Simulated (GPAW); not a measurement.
Crystal: CsAu.

```
Au Cs
1.0
     4.25800    0.00000    0.00000
     0.00000    4.25800    0.00000
     0.00000    0.00000    4.25800
Au Cs
1 1
Cartesian
  0.0000 0.0000 0.0000
  2.1290 2.1290 2.1290
```

Base run:

| Property | Result |
| --- | --- |
| Program | GPAW 26.7.0 |
| Functional | PBEsol |
| Potentials or basis | PAW data sets generated in the run's folder for this functional |
| Cutoff | 600 eV |
| Basis | pw |
| k mesh | 6 × 6 × 6 |
| Occupations | fermi-dirac, width 0.05 eV |
| Spin | no spin polarisation |
| Hubbard terms | Au d U = 6 eV |

Its results: band gap on the k mesh 0.36 eV, indirect (least direct gap 1.02 eV); pressure -0.2 GPa.

Q: The run is repeated on the same cell with these changes: hubbard terms from Au d U = 6 eV to Au d U = 1 eV. What comes out?

A: Band gap on the k mesh 0.75 eV, indirect (least direct gap 1.39 eV); pressure -0.6 GPa.

Caveats: with these Cu and Au data sets, volumes or pressures lay over 1.5 % or 2 GPa off other programs in two to four cells of ten; spin-orbit coupling is left out, which moves the levels of the heavy elements; the U is typed as a test and isn't derived for this compound.

Of two timed runs behind this (PBEsol+U band structure; inputs of 2 atoms), the shorter took 89 s of wall time and the longer 91 s, on one thread of Arm Neoverse V1. The hosts were shared with other jobs, which can slow a run.
